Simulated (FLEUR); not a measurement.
## Sn2Ir: single point with PBEsol+U

Sn2Ir:

```
Ir Sn
1.0
     0.00000    3.16900    3.16900
     3.16900    0.00000    3.16900
     3.16900    3.16900    0.00000
Ir Sn
1 2
Direct
  0.00000 0.00000 0.00000
  0.75000 0.75000 0.75000
  0.25000 0.25000 0.25000
```

| Item | Value |
| --- | --- |
| Program | FLEUR MaX-R8.1 (later development tree) |
| Task | single point |
| Functional | PBEsol |
| Potentials or basis | all-electron |
| Basis | FLAPW |
| Kmax | 4.47 1/bohr |
| k mesh | 6 × 6 × 6 |
| Occupations | fermi-dirac, width 0.05 eV |
| Spin | collinear spin, ferromagnetic start |
| Starting moments | [0.6, 0.0, 0.0] μB |
| Hubbard terms | Ir d U = 4 eV |

The band gap on the k mesh is none (metal or under the smearing width). The net moment is 0.00 μB per cell and the valence electrons inside the program's atomic spheres are Ir 29.90; Sn 19.09 (radii Ir 2.56, Sn 2.19 bohr).

Levels at points of the mesh, in eV from the Fermi level:
Spin up:
| k point | band 35 | band 36 | band 37 | band 38 | band 39 | band 40 | band 41 | band 42 |
| --- | --- | --- | --- | --- | --- | --- | --- | --- |
| (0.00, 0.00, 0.00) | -2.59 | -2.24 | 3.68 | 3.68 | 3.68 | 3.90 | 3.90 | 3.90 |
| (0.00, 0.00, 0.50) | -2.42 | -2.42 | -0.02 | -0.02 | 1.26 | 2.61 | 4.07 | 4.07 |
| (0.00, 0.50, 0.50) | -2.61 | -2.61 | -2.46 | -2.44 | 1.23 | 3.21 | 8.18 | 8.18 |
Spin down:
| k point | band 34 | band 35 | band 36 | band 37 | band 38 | band 39 | band 40 | band 41 | band 42 | band 43 |
| --- | --- | --- | --- | --- | --- | --- | --- | --- | --- | --- |
| (0.00, 0.00, 0.00) | -2.59 | -2.59 | -2.24 | 3.68 | 3.68 | 3.68 | 3.90 | 3.90 | 3.90 | 4.57 |
| (0.00, 0.00, 0.50) | -2.92 | -2.42 | -2.42 | -0.02 | -0.02 | 1.26 | 2.61 | 4.07 | 4.07 | 8.83 |
| (0.00, 0.50, 0.50) | -2.92 | -2.61 | -2.61 | -2.46 | -2.44 | 1.23 | 3.21 | 8.18 | 8.18 | 8.37 |

Eigenvalues of the final occupation matrices:
```csv
site,spin,trace,eigenvalues
atom type 1,1,3.49,0.65 0.65 0.65 0.76 0.76
atom type 1,2,3.49,0.65 0.65 0.65 0.76 0.76
```

Core levels (eV from the Fermi level):
```csv
atom,levels
1 Ir,"1s1/2 -75988.2, 2s1/2 -13277.8, 2p1/2 -12718.6, 2p3/2 -11091.6, 3s1/2 -3100.1, 3p1/2 -2849.7, 3p3/2 -2493.5, 4s1/2 -655.6, 3d3/2 -2075.7, 3d5/2 -1998.7, 4p1/2 -550.1, 4p3/2 -465.7, 4d3/2 -292.8, 4d5/2 -277.1"
2 Sn,"1s1/2 -28975.9, 2s1/2 -4369.5, 2p1/2 -4081.8, 2p3/2 -3851.3, 3s1/2 -839.3, 3p1/2 -722.4, 3p3/2 -680.4, 3d3/2 -473.6, 3d5/2 -464.9"
3 Sn,"1s1/2 -28975.9, 2s1/2 -4369.5, 2p1/2 -4081.8, 2p3/2 -3851.3, 3s1/2 -839.3, 3p1/2 -722.4, 3p3/2 -680.4, 3d3/2 -473.6, 3d5/2 -464.9"
```

It took 2.7 min on 1 thread of Arm Neoverse V2, on a shared host, peak memory 0.1 GiB.

Caveat: the U is typed as a test and isn't derived for this compound. Spin-orbit coupling is left out, which matters for the levels of Ir.
